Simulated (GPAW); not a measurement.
# Sn (I4_1/amd) in GPAW: relaxation of cell and atoms with r2SCAN+D4

Aim: the relaxation of cell and atoms of Sn with r2SCAN+D4.

Program: GPAW 26.7.0. These are calculated values, not measurements. Logs are shortened: lines on timing, memory, paths and dates and some standing lists are left out, and cuts for length are marked. The log counts tension as positive stress, the text compression.

### Step 1. Starting point

Symmetry: I4_1/amd, No. 141, tetragonal system. The conventional cell has a = 5.880 Å, b = 5.880 Å, c = 3.199 Å, α = 90.00°, β = 90.00°, γ = 90.00°. Sn (site symmetry -4m2) has 6 Sn at 3.05 to 3.20 Å as nearest neighbours.

### Step 2. Relaxation of cell and atoms, r2SCAN+D4, target pressure 2 GPa, at which the enthalpy is minimised

Contents of run.py:

```python
import spglib
from ase import Atoms
from ase.calculators.mixing import SumCalculator
from ase.filters import FrechetCellFilter
from ase.io import read, write
from ase.optimize import BFGS
from ase.units import GPa
from dftd4.ase import DFTD4
from gpaw import GPAW, PW

atoms = read('Sn.cif')
cell, positions, numbers = spglib.find_primitive(
    (atoms.cell[:], atoms.get_scaled_positions(), atoms.numbers), symprec=1e-4)
atoms = Atoms(numbers, cell=cell, scaled_positions=positions, pbc=True)

calc = GPAW(mode=PW(600),
            xc='MGGA_X_R2SCAN+MGGA_C_R2SCAN',
            kpts={'size': (7, 7, 7), 'gamma': True},
            occupations={'name': 'fermi-dirac', 'width': 0.05},
            nbands=24,
            convergence={'density': 1e-05, 'energy': 1e-05},
            maxiter=150,
            txt='gpaw.txt')
atoms.calc = SumCalculator([calc, DFTD4(method='r2scan')])
opt = BFGS(FrechetCellFilter(atoms, scalar_pressure=2 * GPa), trajectory='relax.traj', logfile='-')
done = opt.run(fmax=0.02, steps=60)
calc.write('gs.gpw')
write('result.traj', atoms)
print('Converged:', done)
print('Cell:', atoms.cell.cellpar().round(4))
print('Volume:', round(atoms.get_volume(), 4))
print(atoms.get_scaled_positions().round(5))
```

Contents of Sn.cif:

```cif
data_Sn
_cell_length_a 5.88028091
_cell_length_b 5.88028091
_cell_length_c 3.19860398
_cell_angle_alpha 90.00000000
_cell_angle_beta 90.00000000
_cell_angle_gamma 90.00000000
_space_group_name_H-M_alt 'I4_1/amd'
_space_group_name_Hall 'I 4bw 2bw -1bw'
_space_group_IT_number 141
loop_
_space_group_symop_operation_xyz
'x,y,z'
'-y,x+1/2,z+1/4'
'-x+1/2,-y+1/2,z+1/2'
'y+1/2,-x,z+3/4'
'x,-y+1/2,-z+1/4'
'-y,-x,-z'
'-x+1/2,y,-z+3/4'
'y+1/2,x+1/2,-z+1/2'
'-x,-y+1/2,-z+1/4'
'y,-x,-z'
'x+1/2,y,-z+3/4'
'-y+1/2,x+1/2,-z+1/2'
'-x,y,z'
'y,x+1/2,z+1/4'
'x+1/2,-y+1/2,z+1/2'
'-y+1/2,-x,z+3/4'
'x+1/2,y+1/2,z+1/2'
'-y+1/2,x,z+3/4'
'-x,-y,z'
'y,-x+1/2,z+1/4'
'x+1/2,-y,-z+3/4'
'-y+1/2,-x+1/2,-z+1/2'
'-x,y+1/2,-z+1/4'
'y,x,-z'
'-x+1/2,-y,-z+3/4'
'y+1/2,-x+1/2,-z+1/2'
'x,y+1/2,-z+1/4'
'-y,x,-z'
'-x+1/2,y+1/2,z+1/2'
'y+1/2,x,z+3/4'
'x,-y,z'
'-y,-x+1/2,z+1/4'
loop_
_atom_site_label
_atom_site_type_symbol
_atom_site_symmetry_multiplicity
_atom_site_Wyckoff_symbol
_atom_site_fract_x
_atom_site_fract_y
_atom_site_fract_z
_atom_site_occupancy
Sn1 Sn 4 a 0.0000000000 0.0000000000 0.0000000000 1
```

Potentials or basis: GPAW PAW data sets (gpaw-data 1.2.1), pw.

The run is started by

```console
$ OMP_NUM_THREADS=1 python run.py
```

gpaw.txt:

```text
__  _  _
 | _ |_)|_||  |
 |__||  | ||/\| - 26.7.0

Input parameters:
  mode=PW(ecut=600.0),
  convergence={'density': 1e-05, 'energy': 1e-05},
  kpts=MonkhorstPack(size=(7, 7, 7), gamma=True),
  maxiter=150,
  nbands=24,
  occupations=Occupations(name='fermi-dirac', width=0.05),
  xc=XC(name='MGGA_X_R2SCAN+MGGA_C_R2SCAN')

Diagonalizing LCAO Hamiltonian
Converting LCAO to pw mode

         Sn

       Sn

Atoms  # Å, Bohr magnetons
|   | symbol |        x |        y |        z |    initial magnetic moments |
|---|--------|----------|----------|----------|-----------------------------|
| 0 |     Sn | 0.000000 | 0.000000 | 0.000000 | ( 0.0000,  0.0000,  0.0000) |
| 1 |     Sn | 0.000000 | 2.940140 | 0.799651 | ( 0.0000,  0.0000,  0.0000) |

Unit cell  # Å
| periodic |         x |         y |         z |  lengths |     angles |
|----------|-----------|-----------|-----------|----------|------------|
|      yes | -2.940140 |  2.940140 |  1.599302 | 4.454954 |  97.404686 |
|      yes |  2.940140 | -2.940140 |  1.599302 | 4.454954 |  97.404686 |
|      yes |  2.940140 |  2.940140 | -1.599302 | 4.454954 | 137.923144 |
[... 178 lines left out ...]
No gap
No difference between direct/indirect transitions

Stress tensor  # eV/Ang^3
|        x |         y |         z |
|----------|-----------|-----------|
| 0.005253 |  0.000000 |  0.000000 |
| 0.000000 |  0.005253 | -0.000000 |
| 0.000000 | -0.000000 | -0.001839 |

Forces  # eV/Ang
|       x |        y |        z |
|---------|----------|----------|
| 0.00000 | -0.00000 |  0.00000 |  # Sn   0
| 0.00000 |  0.00000 | -0.00000 |  # Sn   1

Interpolating wave functions to new cell

         Sn

       Sn

Atoms  # Å, Bohr magnetons
|   | symbol |         x |         y |         z |    initial magnetic moments |
|---|--------|-----------|-----------|-----------|-----------------------------|
| 0 |     Sn | -0.000000 | -0.000000 | -0.000000 | ( 0.0000,  0.0000,  0.0000) |
| 1 |     Sn | -0.000000 |  2.927186 |  0.797239 | ( 0.0000,  0.0000,  0.0000) |

Unit cell  # Å
| periodic |         x |         y |         z |  lengths |     angles |
|----------|-----------|-----------|-----------|----------|------------|
|      yes | -2.927186 |  2.927186 |  1.594478 | 4.436124 |  97.422804 |
|      yes |  2.927186 | -2.927186 |  1.594478 | 4.436124 |  97.422804 |
|      yes |  2.927186 |  2.927186 | -1.594478 | 4.436124 | 137.869550 |
[... 183 lines left out ...]
No gap
No difference between direct/indirect transitions

Stress tensor  # eV/Ang^3
|        x |        y |         z |
|----------|----------|-----------|
| 0.001026 | 0.000000 |  0.000000 |
| 0.000000 | 0.001026 |  0.000000 |
| 0.000000 | 0.000000 | -0.005416 |

Forces  # eV/Ang
|        x |        y |        z |
|----------|----------|----------|
| -0.00000 | -0.00000 | -0.00000 |  # Sn   0
|  0.00000 |  0.00000 | -0.00000 |  # Sn   1

Interpolating wave functions to new cell

         Sn
[... 200 lines left out ...]
Stress tensor  # eV/Ang^3
|         x |         y |         z |
|-----------|-----------|-----------|
| -0.018662 |  0.000000 | -0.000000 |
|  0.000000 | -0.018662 |  0.000000 |
| -0.000000 |  0.000000 | -0.021120 |

Forces  # eV/Ang
|       x |       y |       z |
|---------|---------|---------|
| 0.00000 | 0.00000 | 0.00000 |  # Sn   0
| 0.00000 | 0.00000 | 0.00000 |  # Sn   1

Interpolating wave functions to new cell

         Sn
[... 200 lines left out ...]
Stress tensor  # eV/Ang^3
|         x |         y |         z |
|-----------|-----------|-----------|
| -0.016867 |  0.000000 |  0.000000 |
|  0.000000 | -0.016867 | -0.000000 |
|  0.000000 | -0.000000 | -0.019449 |

Forces  # eV/Ang
|        x |        y |       z |
|----------|----------|---------|
| -0.00000 |  0.00000 | 0.00000 |  # Sn   0
|  0.00000 | -0.00000 | 0.00000 |  # Sn   1

Interpolating wave functions to new cell

         Sn
[... 199 lines left out ...]
Stress tensor  # eV/Ang^3
|         x |         y |         z |
|-----------|-----------|-----------|
| -0.016838 |  0.000000 | -0.000000 |
|  0.000000 | -0.016838 |  0.000000 |
| -0.000000 |  0.000000 | -0.019118 |

Forces  # eV/Ang
|        x |       y |       z |
|----------|---------|---------|
|  0.00000 | 0.00000 | 0.00000 |  # Sn   0
| -0.00000 | 0.00000 | 0.00000 |  # Sn   1

Interpolating wave functions to new cell

         Sn

       Sn

Atoms  # Å, Bohr magnetons
|   | symbol |         x |        y |        z |    initial magnetic moments |
|---|--------|-----------|----------|----------|-----------------------------|
| 0 |     Sn |  0.000000 | 0.000000 | 0.000000 | ( 0.0000,  0.0000,  0.0000) |
| 1 |     Sn | -0.000000 | 2.876464 | 0.791761 | ( 0.0000,  0.0000,  0.0000) |

Unit cell  # Å
| periodic |         x |         y |         z |  lengths |     angles |
|----------|-----------|-----------|-----------|----------|------------|
|      yes | -2.876464 |  2.876464 |  1.583522 | 4.365276 |  97.561516 |
|      yes |  2.876464 | -2.876464 |  1.583522 | 4.365276 |  97.561516 |
|      yes |  2.876464 |  2.876464 | -1.583522 | 4.365276 | 137.461129 |
[... 184 lines left out ...]
Stress tensor  # eV/Ang^3
|         x |         y |         z |
|-----------|-----------|-----------|
| -0.017442 |  0.000000 | -0.000000 |
|  0.000000 | -0.017442 |  0.000000 |
| -0.000000 |  0.000000 | -0.017573 |

Forces  # eV/Ang
|        x |        y |       z |
|----------|----------|---------|
|  0.00000 | -0.00000 | 0.00000 |  # Sn   0
| -0.00000 |  0.00000 | 0.00000 |  # Sn   1

# Writing to gs.gpw (mode='')
```

It took 16 min on 1 thread of Arm Neoverse V1, shared host; peak memory 0.74 GiB.

What came out:

* Free energy: -37.5538 eV
* Relaxed volume: 26.20 Å³/atom
* Relaxed cell: a = 4.365 Å, b = 4.365 Å, c = 4.365 Å, α = 97.56°, β = 97.56°, γ = 137.46°
* Space group after relaxing (to 0.05 Å): I4_1/amd (No. 141)
* Energy change on relaxing (the enthalpy is what falls): +1.9 meV/atom
* Ionic steps: 6
* Pressure after relaxing: 2.0 GPa
* Band gap on the k mesh: none (metal or under the smearing width)
* Dispersion energy per atom: -0.143 eV

Step by step:
```tsv
step	energy change (eV)	largest force (eV/Å)	pressure (GPa)	volume (Å³)
1	0.0000	0.0000	-1.20	55.30
2	-0.0040	0.0000	-0.58	54.65
3	0.0075	0.0000	2.29	52.15
4	0.0046	0.0000	2.02	52.37
5	0.0044	0.0000	2.00	52.38
6	0.0039	0.0000	1.98	52.41
```

Final structure:
```
Sn
1.0
    -2.87646    2.87646    1.58352
     2.87646   -2.87646    1.58352
     2.87646    2.87646   -1.58352
Sn
2
Direct
  0.00000 0.00000 0.00000
  0.75000 0.25000 0.50000
```

Caveat: the real-space grid changes only in steps as the cell moves; the PAW data sets were made with another functional, which shifts forces and pressure a little; pairwise dispersion overbinds metals, which lowers pressure and volume.
